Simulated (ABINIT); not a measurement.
# TaS2 (P-3m1) in ABINIT: reference runs

How does TaS2 come out in PBE? The cell is run as given and disturbed.

Everything below comes from runs of ABINIT 10.8.3 (patched build). Logs are shortened: lines on timing, memory, paths and dates and some standing lists are left out, and cuts for length are marked. The log counts tension as positive stress, the text compression.

## Step 1: Starting point

Symmetry: P-3m1, No. 164, trigonal system. The conventional cell has a = 3.350 Å, b = 3.350 Å, c = 5.860 Å, α = 90.00°, β = 90.00°, γ = 120.00°. Around Ta (site symmetry -3m) lie 6 S at 2.43 Å. S (site symmetry 3m) has 3 Ta at 2.43 Å as nearest neighbours.

## Step 2: Single point, PBE

Input file run.abi:

```
pp_dirpath "./"
pseudos "Ta.GGA_PBE-JTH.xml, S.GGA_PBE-JTH.xml"

structure "poscar:POSCAR"
natom 3

ecut 20.0
pawecutdg 40.0

kptopt 1
ngkpt 9 9 5
nshiftk 1
shiftk 0.0 0.0 0.0

ixc 11

nband 17
occopt 3
tsmear 0.05 eV

nstep 100
tolvrs 1.0e-9

iomode 3
prtwf 0
prteig 0
prtebands 0
prtden 1
prtvha 1
prtvclmb 1
prtpot 1
```

Input file POSCAR:

```
TaS2
1.0
    3.3500000000      0.0000000000      0.0000000000
   -1.6750000000      2.9011851027      0.0000000000
    0.0000000000      0.0000000000      5.8600000000
Ta S
1 2
Direct
    0.0000000000      0.0000000000      0.0000000000  Ta
    0.6666666667      0.3333333333      0.7500000000  S
    0.3333333333      0.6666666667      0.2500000000  S
```

Potentials or basis: JTH PAW PBE v2.0.

On the command line:

```bash
> abinit run.abi > log 2>&1
```

run.abo:

```text
.Version 10.8.3 of ABINIT
 Symmetries : space group P-3 m 1 (#164); Bravais hP (primitive hexag.)
================================================================================
 Values of the parameters that define the memory need of the present run
     intxc =       0    ionmov =       0      iscf =      17    lmnmax =      18
     lnmax =       6     mgfft =      48  mpssoang =       3    mqgrid =    3153
     natom =       3  nloc_mem =       2    nspden =       1   nspinor =       1
    nsppol =       1      nsym =      12    n1xccc =       1    ntypat =       2
    occopt =       3   xclevel =       2
       mpw =        1655          nfft =       34992          nkpt =          50
 PAW method is used; the additional fine FFT grid is defined by:
   mgfftf=        64    nfftf =    102400
================================================================================
================================================================================

--------------------------------------------------------------------------------
------------- Echo of variables that govern the present computation ------------
--------------------------------------------------------------------------------
 -outvars: echo values of preprocessed input variables --------
            acell      1.0000000000E+00  1.0000000000E+00  1.0000000000E+00 Bohr
              amu      1.80947900E+02  3.20660000E+01
             ecut      2.00000000E+01 Hartree
              ixc          11
         kptrlatt        9    0    0      0    9    0      0    0    5
          kptrlen      5.53689755E+01
            natom           3
            nband          17
            ngfft          27      27      48
          ngfftdg          40      40      64
             nkpt          50
            nstep         100
             nsym          12
           ntypat           2
           occopt           3
        pawecutdg      4.00000000E+01 Hartree
         pawxcdev           0
        prtebands           0
           prteig           0
           prtpot           1
         prtvclmb           1
           prtvha           1
            prtwf           0
            rprim      6.3305825218E+00  0.0000000000E+00  0.0000000000E+00
                      -3.1652912609E+00  5.4824452847E+00  0.0000000000E+00
                       0.0000000000E+00  0.0000000000E+00  1.1073795098E+01
          spgroup         164
           tolvrs      1.00000000E-09
           tsmear      1.83746611E-03 Hartree
            typat      1  2  2
           useylm           1
           xangst      0.0000000000E+00  0.0000000000E+00  0.0000000000E+00
                       1.6750000000E+00  9.6706170090E-01  4.3950000000E+00
                      -8.1732554461E-17  1.9341234018E+00  1.4650000000E+00
            xcart      0.0000000000E+00  0.0000000000E+00  0.0000000000E+00
                       3.1652912609E+00  1.8274817616E+00  8.3053463234E+00
                      -1.5445214350E-16  3.6549635231E+00  2.7684487745E+00
             xred      0.0000000000E+00  0.0000000000E+00  0.0000000000E+00
                       6.6666666667E-01  3.3333333333E-01  7.5000000000E-01
                       3.3333333333E-01  6.6666666667E-01  2.5000000000E-01
            znucl       73.00000   16.00000

================================================================================

 chkinp: Checking input parameters for consistency.

================================================================================
== DATASET  1 ==================================================================

--- !DatasetInfo
iteration_state: {dtset: 1, }
dimensions: {natom: 3, nkpt: 50, mband: 17, nsppol: 1, nspinor: 1, nspden: 1, mpw: 1655, }
cutoff_energies: {ecut:  20.0, pawecutdg:  40.0, }
electrons: {nelect:   2.50000000E+01, charge:   0.00000000E+00, occopt:   3.00000000E+00, tsmear:   1.83746611E-03, }
meta: {optdriver: 0, ionmov: 0, optcell: 0, iscf: 17, paral_kgb: 0, }
...

 Exchange-correlation functional for the present dataset will be:
  GGA: Perdew-Burke-Ernzerhof functional - ixc=11
  J.P.Perdew, K.Burke, M.Ernzerhof, PRL 77, 3865 (1996)

 Real(R)+Recip(G) space primitive vectors, cartesian coordinates (Bohr,Bohr^-1):
 R(1)=  6.3305825  0.0000000  0.0000000  G(1)=  0.1579633  0.0912002  0.0000000
 R(2)= -3.1652913  5.4824453  0.0000000  G(2)=  0.0000000  0.1824004  0.0000000
 R(3)=  0.0000000  0.0000000 11.0737951  G(3)=  0.0000000  0.0000000  0.0903033
 Unit cell volume ucvol=  3.8433901E+02 bohr^3
 Angles (23,13,12)=  9.00000000E+01  9.00000000E+01  1.20000000E+02 degrees
[... 64 lines left out ...]
comment   : Summary of ground state results
lattice_vectors:
- [  6.3305825,   0.0000000,   0.0000000, ]
- [ -3.1652913,   5.4824453,   0.0000000, ]
- [  0.0000000,   0.0000000,  11.0737951, ]
lattice_lengths: [   6.33058,    6.33058,   11.07380, ]
lattice_angles: [ 90.000,  90.000, 120.000, ] # degrees, (23, 13, 12)
lattice_volume:   3.8433901E+02
convergence: {deltae: -1.833E-12, res2:  9.640E-10, residm:  1.621E-04, diffor: null, }
etotal    :  -7.97277909E+01
entropy   :   0.00000000E+00
fermie    :   1.75189781E-01
cartesian_stress_tensor: # hartree/bohr^3
- [ -2.52700512E-04,   0.00000000E+00,   0.00000000E+00, ]
- [  0.00000000E+00,  -2.52700512E-04,   0.00000000E+00, ]
- [  0.00000000E+00,   0.00000000E+00,  -4.12506918E-04, ]
pressure_GPa:   9.0019E+00
xred      :
- [  0.0000E+00,   0.0000E+00,   0.0000E+00, Ta]
- [  6.6667E-01,   3.3333E-01,   7.5000E-01,  S]
- [  3.3333E-01,   6.6667E-01,   2.5000E-01,  S]
cartesian_forces: # hartree/bohr
- [  5.67119000E-29,   3.27426307E-29,  -0.00000000E+00, ]
- [ -1.13423800E-28,   2.29198415E-28,  -2.38667123E-02, ]
- [  5.67119000E-29,  -2.61941046E-28,   2.38667123E-02, ]
force_length_stats: {min:   6.54852615E-29, max:   2.38667123E-02, mean:   1.59111415E-02, }
...

 Integrated electronic density in atomic spheres:
 ------------------------------------------------
 Atom  Sphere_radius  Integrated_density
    1        2.41973         10.63486127
    2        1.90380          3.63991545
    3        1.90380          3.63991545

================================================================================

 ----iterations are completed or convergence reached----

 Mean square residual over all n,k,spin=   27.296E-08; max=  16.206E-05
 reduced coordinates (array xred) for    3 atoms
       0.000000000000      0.000000000000      0.000000000000
       0.666666666667      0.333333333333      0.750000000000
       0.333333333333      0.666666666667      0.250000000000
 rms dE/dt=  1.2459E-01; max dE/dt=  2.6430E-01; dE/dt below (all hartree)
    1       0.000000000000      0.000000000000      0.000000000000
    2       0.000000000000     -0.000000000000      0.264295081348
    3       0.000000000000      0.000000000000     -0.264295081348

 cartesian coordinates (angstrom) at end:
    1      0.00000000000000     0.00000000000000     0.00000000000000
    2      1.67500000000000     0.96706170090000     4.39500000000000
    3     -0.00000000000000     1.93412340180000     1.46500000000000

 cartesian forces (hartree/bohr) at end:
    1      0.00000000000000     0.00000000000000    -0.00000000000000
    2     -0.00000000000000     0.00000000000000    -0.02386671227100
    3      0.00000000000000    -0.00000000000000     0.02386671227100
 frms,max,avg= 1.1250876E-02 2.3866712E-02   0.000E+00  0.000E+00  0.000E+00 h/b

 cartesian forces (eV/Angstrom) at end:
    1      0.00000000000000     0.00000000000000    -0.00000000000000
    2     -0.00000000000000     0.00000000000000    -1.22727568966958
    3      0.00000000000000    -0.00000000000000     1.22727568966958
 frms,max,avg= 5.7854331E-01 1.2272757E+00   0.000E+00  0.000E+00  0.000E+00 e/A
 length scales=  1.000000000000  1.000000000000  1.000000000000 bohr
              =  0.529177210544  0.529177210544  0.529177210544 angstroms
 Fermi (or HOMO) energy (hartree) =   0.17519   Average Vxc (hartree)=  -0.39119
 Eigenvalues (hartree) for nkpt=  50  k points:
 kpt#   1, nband= 17, wtk=  0.00247, kpt=  0.0000  0.0000  0.0000 (reduced coord)
  -2.35349   -1.12096   -1.12007   -1.12007   -0.38225   -0.30587   -0.08150    0.01852
   0.01852    0.12573    0.14579    0.14579    0.17636    0.17636    0.18554    0.32517
   0.32518
      occupation numbers for kpt#   1
   2.00000    2.00000    2.00000    2.00000    2.00000    2.00000    2.00000    2.00000
   2.00000    2.00000    2.00000    2.00000    0.69162    0.69162    0.00713    0.00000
   0.00000
 prteigrs : prtvol=0 or 1, do not print more k-points.

--- !EnergyTerms
iteration_state     : {dtset: 1, }
comment             : Components of total free energy in Hartree
kinetic             :  1.49860289610342E+01
hartree             :  2.06782541613247E+01
xc                  : -1.56143366574475E+01
Ewald energy        : -5.53521930585893E+01
psp_core            :  5.42351859038097E+00
local_psp           : -3.78558319545437E+01
PAW spherical_terms : -1.19926925246861E+01
internal            : -7.97272524825268E+01
'-kT*entropy'       : -5.50287438964194E-04
total_energy        : -7.97278027699658E+01
total_energy_eV     : -2.16950403571693E+03
...

--- !EnergyTermsDC
iteration_state     : {dtset: 1, }
comment             : '"Double-counting" decomposition of free energy'
band_energy         : -1.22859788533831E+01
Ewald energy        : -5.53521930585893E+01
psp_core            :  5.42351859038097E+00
xc_dc               : -2.46098117503294E+01
PAW spherical_terms :  7.09722442951472E+00
internal            : -7.97272406424062E+01
'-kT*entropy'       : -5.50287438964194E-04
total_energy_dc     : -7.97277909298452E+01
total_energy_dc_eV  : -2.16950371353084E+03
...

--- !EnergyTermsWithPAWCore
iteration_state     : {dtset: 1, }
comment             : 'Components of total free energy, including PAW core contributions'
Total energy        : -1.64034186128268E+04
Total energy DC     : -1.64034186009867E+04
Total energy (eV)   : -4.46359759628144E+05
Total energy DC (eV): -4.46359759305958E+05
...

 Cartesian components of stress tensor (hartree/bohr^3)
  sigma(1 1)= -2.52700512E-04  sigma(3 2)=  0.00000000E+00
  sigma(2 2)= -2.52700512E-04  sigma(3 1)=  0.00000000E+00
  sigma(3 3)= -4.12506918E-04  sigma(2 1)=  0.00000000E+00

-Cartesian components of stress tensor (GPa)         [Pressure=  9.0019E+00 GPa]
- sigma(1 1)= -7.43470574E+00  sigma(3 2)=  0.00000000E+00
- sigma(2 2)= -7.43470575E+00  sigma(3 1)=  0.00000000E+00
- sigma(3 3)= -1.21363725E+01  sigma(2 1)=  0.00000000E+00

== END DATASET(S) ==============================================================
================================================================================

 -outvars: echo values of variables after computation  --------
            acell      1.0000000000E+00  1.0000000000E+00  1.0000000000E+00 Bohr
           etotal     -7.9727790930E+01
            fcart      5.6711900027E-29  3.2742630746E-29 -0.0000000000E+00
                      -1.1342380005E-28  2.2919841523E-28 -2.3866712271E-02
                       5.6711900027E-29 -2.6194104597E-28  2.3866712271E-02
            rprim      6.3305825218E+00  0.0000000000E+00  0.0000000000E+00
                      -3.1652912609E+00  5.4824452847E+00  0.0000000000E+00
                       0.0000000000E+00  0.0000000000E+00  1.1073795098E+01
           strten     -2.5270051181E-04 -2.5270051202E-04 -4.1250691791E-04
                       0.0000000000E+00  0.0000000000E+00  0.0000000000E+00
           xangst      0.0000000000E+00  0.0000000000E+00  0.0000000000E+00
                       1.6750000000E+00  9.6706170090E-01  4.3950000000E+00
                      -8.1732554461E-17  1.9341234018E+00  1.4650000000E+00
             xred      0.0000000000E+00  0.0000000000E+00  0.0000000000E+00
                       6.6666666667E-01  3.3333333333E-01  7.5000000000E-01
                       3.3333333333E-01  6.6666666667E-01  2.5000000000E-01
 Calculation completed.
```

Wall time 59 s (1 thread of Arm Neoverse V1, shared host); peak memory 0.16 GiB.

Results:

| Property | Result |
| --- | --- |
| Free energy | -2169.5037 eV |
| Pressure | 9.0 GPa |
| Largest force | 1.227 eV/Å |
| Band gap on the k mesh | none (metal or under the smearing width) |
| Valence electrons inside the program's atomic spheres | Ta 10.63; S 3.64 |

Forces on the atoms (eV/Å):
```
Ta   0.000  0.000  0.000
S    0.000  0.000 -1.227
S    0.000  0.000  1.227
```

Stress tensor (GPa, compression positive):
```
 7.43  0.00  0.00
 0.00  7.43  0.00
 0.00  0.00 12.14
```

Levels at points of the mesh, in eV from the Fermi level:
| k point | band 9 | band 10 | band 11 | band 12 | band 13 | band 14 | band 15 | band 16 |
| --- | --- | --- | --- | --- | --- | --- | --- | --- |
| (0.00, 0.00, 0.00) | -4.26 | -1.35 | -0.80 | -0.80 | 0.03 | 0.03 | 0.28 | 4.08 |

Caveat: this functional lacks dispersion, which binds the layers, so the pressure and a relaxed spacing across them are unreliable; forces of over 1 eV/Å show positions far from the minimum, so gaps and moduli don't describe the material at rest.

(Part 1 of 2 ends here.)
